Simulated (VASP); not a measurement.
Runs of VASP 6.6.1 on CsH. Symmetry: Fm-3m, No. 225, cubic system. The conventional cell has a = 6.376 Å, b = 6.376 Å, c = 6.376 Å, α = 90.00°, β = 90.00°, γ = 90.00°. Cs (site symmetry m-3m) is surrounded by 6 H at 3.19 Å. H (site symmetry m-3m) has 6 Cs at 3.19 Å as nearest neighbours. 

```csv
task,level,potentials or basis,spin,cell,k mesh,cutoff (eV),smearing,grid for exact exchange (PRECFOCK),exchange at q = 0,optimiser,mesh quality,gap on the mesh (eV),pressure (GPa),relaxed volume (Å³/atom)
single point,PBE,"VASP PAW PBE potentials, release 64 (Cs_sv, H)",off,as given,7 × 7 × 7,520,gaussian 0.02 eV,-,-,-,not flagged,2.56,(b),-
electric field gradients,r2SCANh,"VASP PAW PBE potentials, release 64 (Cs_sv, H_s)",off,cell strained at random at fixed volume,4 × 4 × 4,400,fermi-dirac 0.05 eV,Fast,truncated,-,coarse,3.23,0.0,-
relaxation of cell and atoms,PBE+TS,"VASP PAW PBE potentials, release 64 (Cs_sv, H)","SOC, no magnetisation",relaxed from: volume scaled by 1.25,5 × 5 × 5,600,gaussian 0.01 eV,-,-,-,not flagged,-,0.0,20.02
relaxation of cell and atoms,r2SCAN+D3(BJ),"VASP PAW PBE potentials, release 64 (Cs_sv, H)",off,relaxed,7 × 7 × 7,600,gaussian 0.05 eV,-,-,BFGSLineSearch,not flagged,2.88,0.0,(a)
relaxation of the atoms,PBE+D3,"VASP PAW PBE potentials, release 64 (Cs_sv, H_h)",off,atoms relaxed from: volume scaled by 1.04,7 × 7 × 7,900,gaussian 0.1 eV,-,-,BFGS,not flagged,2.59,-0.4,-
```

**Question.** Estimate the missing entries.

**Answer.** (a) 31.80; (b) 0.3.

Caveats: some runs use coarse meshes; spin-orbit coupling is left out, which moves the levels of the heavy elements (some runs); an odd mesh through Γ misses points on the zone boundary, where band edges often lie (some runs); the PAW data sets were made with another functional, which shifts forces and pressure a little (some runs); the relaxation stopped at its first step, so nothing moved (some runs).

A k mesh can miss the band edges, and rows without SOC leave out spin-orbit coupling on Cs.

Time and hardware: 5 timed runs behind this (inputs of 2 atoms) needed 30 s to 12 min of wall time each (median 8.1 min), on one MPI rank of AMD EPYC 7R43 (Zen 3) or Intel Xeon Platinum 8488C (Sapphire Rapids). Among them: PBE single point, 30 s; PBE+D3 relaxation, 60 s; r2SCAN+D3(BJ) cell relaxation, 9.4 min. Launch command of the longest: `mpirun -np 1 vasp_ncl > vasp.out`. The times give a sense of scale, and aren't a controlled comparison. The hosts were shared with other jobs, which can slow a run.
